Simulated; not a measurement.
Relaxed structure of (CH3)2O on the (100) surface of SrO, one molecule per 53.0 Å² (the molecule's atoms stand last):

```yaml
crystal:
  lattice:
    - [7.28164, 0.00000, 0.00000]
    - [0.00000, 7.28164, 0.00000]
    - [0.00000, 0.00000, 25.74239]
  atoms:
    - { symbol: Sr, position: [0.25000, 0.25000, 0.31077] }
    - { symbol: Sr, position: [0.25000, 0.75000, 0.31077] }
    - { symbol: Sr, position: [0.75000, 0.25000, 0.31077] }
    - { symbol: Sr, position: [0.75000, 0.75000, 0.31077] }
    - { symbol: O, position: [0.50000, 0.50000, 0.31077] }
    - { symbol: O, position: [0.50000, 0.00000, 0.31077] }
    - { symbol: O, position: [0.00000, 0.50000, 0.31077] }
    - { symbol: O, position: [0.00000, 0.00000, 0.31077] }
    - { symbol: Sr, position: [0.49939, 0.50065, 0.40933] }
    - { symbol: Sr, position: [0.49948, 0.99944, 0.40931] }
    - { symbol: Sr, position: [0.00048, 0.50054, 0.40933] }
    - { symbol: Sr, position: [0.00040, 0.99954, 0.40912] }
    - { symbol: O, position: [0.74993, 0.74996, 0.40983] }
    - { symbol: O, position: [0.74992, 0.25003, 0.40953] }
    - { symbol: O, position: [0.25001, 0.74992, 0.40900] }
    - { symbol: O, position: [0.25000, 0.24999, 0.40982] }
    - { symbol: Sr, position: [0.75028, 0.75005, 0.50818] }
    - { symbol: Sr, position: [0.74999, 0.25009, 0.50808] }
    - { symbol: Sr, position: [0.24885, 0.75123, 0.51029] }
    - { symbol: Sr, position: [0.24997, 0.24949, 0.50808] }
    - { symbol: O, position: [0.99905, 0.00096, 0.50631] }
    - { symbol: O, position: [0.99860, 0.49931, 0.50754] }
    - { symbol: O, position: [0.50041, 0.00100, 0.50750] }
    - { symbol: O, position: [0.50151, 0.49843, 0.50681] }
    - { symbol: C, position: [0.24076, 0.52439, 0.63040] }
    - { symbol: O, position: [0.29153, 0.70378, 0.61390] }
    - { symbol: C, position: [0.46927, 0.75487, 0.63163] }
    - { symbol: H, position: [0.22074, 0.51932, 0.67292] }
    - { symbol: H, position: [0.34835, 0.42444, 0.61941] }
    - { symbol: H, position: [0.11209, 0.49064, 0.61015] }
    - { symbol: H, position: [0.47145, 0.77128, 0.67429] }
    - { symbol: H, position: [0.50325, 0.88553, 0.61251] }
    - { symbol: H, position: [0.57115, 0.64945, 0.62042] }
```

Level of theory: DFT PBE+D3(BJ), scalar-relativistic, plane waves, PAW. Plane waves to 420 eV, a k mesh through Γ of 2×2×1 on the computed 33-atom cell and Gaussian smearing (0.05 eV); no spin polarisation. The cell repeats along c with a dipole correction in the vacuum.

The slab and the molecular layer are also computed alone at these places.

(1) How does the adsorption energy per molecule split into interaction and deformation?

(2) How much charge moves across the plane at z = 14.42 Å, midway between slab and molecule?

(3) How does the density difference (whole less rigid parts, positive where electrons gather), summed over the plane, run along c?

## Answers

(1) E_ads = -0.568 eV: interaction of the rigid parts -0.589 eV, deformation of the slab +0.019 eV, deformation of the molecule with its lateral interactions +0.002 eV.

(2) No net charge (under 0.01 e); half the integral of |Δρ| is 0.16 e.

(3)
```
z (Å)  Δρ (e/Å)
 6.01     0.000
 6.15     0.000
 6.44     0.000
 6.58     0.000
 6.86     0.000
 7.01     0.000
 7.15     0.000
 7.44     0.000
 7.58     0.000
 7.87     0.000
 8.01     0.000
 8.15     0.000
 8.44     0.000
 8.58     0.000
 8.72     0.000
 9.01     0.001
 9.15     0.001
 9.44     0.001
 9.58     0.001
 9.72     0.001
10.01     0.000
10.15     0.000
10.44    -0.004
10.58    -0.002
10.73     0.004
11.01     0.006
11.16     0.004
11.44    -0.001
11.58    -0.004
11.73    -0.006
12.01    -0.007
12.16    -0.005
12.44     0.003
12.59     0.005
12.73     0.004
13.01     0.001
13.16     0.005
13.30     0.011
13.59     0.006
13.73    -0.008
14.02    -0.018
14.16    -0.011
14.30    -0.001
14.59     0.020
14.73     0.028
15.02     0.032
15.16     0.023
15.30     0.004
15.59    -0.035
15.73    -0.022
16.02     0.004
16.16    -0.002
16.30    -0.007
16.59    -0.010
16.73    -0.008
17.02    -0.003
17.16    -0.002
17.30    -0.002
17.59    -0.002
17.73    -0.002
17.88    -0.001
18.16    -0.001
18.31    -0.001
18.59    -0.001
18.73     0.000
18.88     0.000
19.16     0.000
19.31     0.000
19.59     0.000
19.74     0.000
```

Wall time of the runs, where recorded: PBE+D3(BJ) cell relaxation (2 atoms), 1.1 s; PBE+D3(BJ) single point (3 runs, 9 to 33 atoms), 1.6 to 9 s each; PBE+D3(BJ) relaxation (5 runs, 9 to 33 atoms), 17 s to 3.8 min each. They ran on 4 threads of Arm Neoverse V2 or Intel Xeon 6975P-C (Granite Rapids). Launch command of the longest: `dft run input.yaml --threads 4 --pin off --max-ram 10240MiB --backend cpu --events-out ev --progress --plain --runs-dir out`. Each time covers all that its run computed. The hosts were shared with other jobs. The program was a development build.
